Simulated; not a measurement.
LiHg: how the free axis answers a strain

LiHg, Pm-3m, a = 3.295 Å. The structure is a COD entry; whether it is the stable form wasn't checked. The program: r2SCAN, PAW, 500 eV, Γ-centred 12×12×12 mesh on 2 atoms, Gaussian smearing 0.10 eV; no spin polarisation. Series: biaxial strain in the a-b plane, c and atoms relaxed; x is the strain in per cent. y is the change of c in per cent of 3.295 Å.

```
x (%) y (%)
 -6.0  10.37
 -4.0   6.51
 -2.0      ?
  0.0   0.00
  2.0  -3.07
  4.0  -4.23
  6.0  -5.04
```

**Question.** Fit y = c1 x + c2 x² to the other rows, say what c1 measures, and predict the missing y.

**Answer.** Least squares on the rows shown. y = −1.316 x + 0.07263 x². With no stress along c, c1 = −2C12/C11 = -1.316. With a term in x³ added, the coefficient of x becomes -1.477, 12 % more, which shows how far this figure hangs on the form. At x = -2.0 the fit asked for gives 2.92 %. The run gave 3.46 %, so the fit is 0.54 % too low, within twice the rms miss on the fitted rows (0.36 %).

Spin–orbit coupling is left out, which can shift energies with elements as heavy as these.

Wall times with 2 atoms in the input, where recorded: r2SCAN single point, 4.6 s; r2SCAN cell relaxation (6 runs), 15 to 34 s each. They ran on one thread (processor not recorded). This isn't a like-for-like benchmark. The program was a development build.
